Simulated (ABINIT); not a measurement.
Crystal: HfS2.

```
CELL_PARAMETERS angstrom
3.63966 0.00000 0.00000
-1.81983 3.15204 0.00000
0.00000 0.00000 6.05556
ATOMIC_POSITIONS crystal
Hf 0.00000 0.00000 0.00000
S 0.33333 0.66667 0.23605
S 0.66667 0.33333 0.76395
```

The cell is a database's computed one.

Base run:

- Program: ABINIT 10.8.3 (patched build)
- Functional: HSE06
- Potentials or basis: SPMS NC PBE v1.0
- Cutoff: 490 eV
- k mesh: 6 × 6 × 4
- Occupations: fixed
- Spin: no spin polarisation

Its results: band gap on the k mesh 2.10 eV, indirect (least direct gap 2.94 eV); pressure 0.8 GPa; largest force 0.040 eV/Å.

Q: The run is repeated on the same cell with these changes: functional from HSE06 to PBE. What comes out?

A: Band gap on the k mesh 1.24 eV, indirect (least direct gap 2.00 eV); pressure 1.6 GPa; largest force 0.192 eV/Å.

HSE06 gives the wider gap, since exact exchange removes part of the self-interaction.

Caveats: spin-orbit coupling is left out, which moves the levels of the heavy elements; this functional lacks dispersion, which binds the layers, so the pressure and a relaxed spacing across them are unreliable; Libxc's HSE differs a little from that of other programs (some runs); the potentials were made for another functional, which shifts forces and pressure (some runs).

A k mesh can miss the band edges.

Wall times with 3 atoms in the input: PBE single point, 4 s; HSE06 single point, 44 min. They ran on 8 MPI ranks of Arm Neoverse V1. Launch command: `mpirun --bind-to none -np 8 abinit run.abi > log 2>&1`. This isn't a like-for-like benchmark. The hosts were shared, so the times are rough.
